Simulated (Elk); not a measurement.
## ThP: equation of state with PBE

Crystal: ThP.

```
CELL_PARAMETERS angstrom
0.00000 2.91200 2.91200
2.91200 0.00000 2.91200
2.91200 2.91200 0.00000
ATOMIC_POSITIONS crystal
Th 0.50000 0.50000 0.50000
P 0.00000 0.00000 0.00000
```

| Item | Value |
| --- | --- |
| Program | Elk 11.2.3 (patched build) |
| Task | equation of state |
| Functional | PBE |
| Potentials or basis | APW+lo converged |
| rgkmax | 10 |
| k mesh | 8 × 8 × 8 |
| Occupations | fermi-dirac, width 0.05 eV |
| Spin | no spin polarisation |

```
Equilibrium volume                      : 25.16 Å³/atom
Bulk modulus                            : 112 GPa
Pressure derivative of the bulk modulus : 4.3
```

Energy against volume, from the lowest point:
| volume (Å³/atom) | energy (meV/atom) |
| --- | --- |
| 23.705 | 32.67 |
| 24.199 | 13.74 |
| 24.693 | 3.12 |
| 25.187 | 0.00 |
| 25.681 | 3.64 |
| 26.175 | 13.37 |

All runs of the series together: 3.1 min on 4 threads of Intel(R) Xeon(R) Platinum 8259CL CPU @ 2.50GHz (Skylake/Cascade Lake), with other jobs on the host.

 Zero-point motion and thermal expansion aren't in these numbers.
